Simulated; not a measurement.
**Ti2AlC on a mismatched substrate**

Method: DFT PBEsol, scalar-relativistic, plane waves, PAW. (420 eV cutoff, 12×12×4 k-mesh, Gaussian smearing of 0.10 eV, no spin polarisation)

The relaxed crystal:

```yaml
crystal:
  lattice:
    - [3.03791, 0.00000, 0.00000]
    - [-1.51895, 2.63091, 0.00000]
    - [0.00000, 0.00000, 13.63650]
  atoms:
    - { symbol: Ti, position: [0.33333, 0.66667, 0.08328] }
    - { symbol: Ti, position: [0.66667, 0.33333, 0.58328] }
    - { symbol: Ti, position: [0.66667, 0.33333, 0.91672] }
    - { symbol: Ti, position: [0.33333, 0.66667, 0.41672] }
    - { symbol: Al, position: [0.33333, 0.66667, 0.75000] }
    - { symbol: Al, position: [0.66667, 0.33333, 0.25000] }
    - { symbol: C, position: [0.00000, 0.00000, 0.00000] }
    - { symbol: C, position: [0.00000, 0.00000, 0.50000] }
```

The a-b plane is strained alike in both directions, as on a substrate, while c and the atoms relax within the symmetry that the strain leaves. Stress is positive in compression; energies are free energies at the smearing used, per atom. In a metal the modulus and the response of c depend on the k mesh and the smearing, and in simple metals such as Al they can be off by tens of per cent.

| strain (%) | c (Å) | σ in plane (GPa) | ΔE (meV/atom) |
| --- | --- | --- | --- |
| -3.0 | 13.8287 | 11.83 | 28.95 |
| -1.5 | 13.7284 | 5.65 | 7.02 |
| +0.0 | 13.6365 | -0.02 | 0.00 |
| +1.5 | 13.5453 | -5.08 | 6.66 |
| +3.0 | 13.4561 | -9.58 | 25.72 |

Task: Get the biaxial modulus twice, from the stresses and from the energies of the innermost pair.

Result: From stress: M = −Δσ/Δε = (5.65 − (-5.08)) / 0.030 = 358 GPa. Two in-plane directions each store σε/2, so the energy density is Mε²: M = (mean ΔE)/(V ε²) = 6.84 meV / (13.624 Å³ × 0.015²) × 0.16022 GPa Å³/meV = 357 GPa. The two agree.

Task: How well does Mε², with M from the stresses, predict the outermost points?

Result: 27.4 meV predicted against 29.0 computed at -3.0 %; 27.4 meV predicted against 25.7 computed at +3.0 %. Compression costs more than stretching, the usual sign of bonds that stiffen as they shorten.

Task: How does c respond, and up to what thickness can a film with 1 % or 2 % misfit stay coherent on a thick substrate?

Result: c answers with ε_c = −0.45 ε. In an isotropic solid that ratio is 2ν/(1 − ν), so ν = r/(2 + r) = 0.18. A film of thickness h stores Mε²h per area, 35.8 mJ/m² per nm at 1 %. The Matthews–Blakeslee balance for pure edge misfit dislocations, h = b/(8πf(1 + ν)) × (ln(h/b) + 1), with b taken as the in-plane vector a = 3.04 Å, solved by iteration, gives 3.5 nm at f = 1 % and 1.2 nm at 2 %. This is an isotropic estimate in which the moduli cancel; the real Burgers vector, glide system, anisotropy and slow kinetics can shift it by a factor of a few, mostly upward.

Wall-clock times with 8 atoms in the input, where recorded: PBEsol single point, 3.4 s; PBEsol cell relaxation (4 runs), 15 to 23 s each. They ran on 2 threads of Intel Xeon 6975P-C (Granite Rapids). Launch command: `dft run input.yaml --threads 2 --pin off --max-ram 5120MiB --backend cpu --events-out ev --progress --plain --runs-dir out`. Each time covers all that its run computed. The hosts were shared with other jobs. The program was a development build.
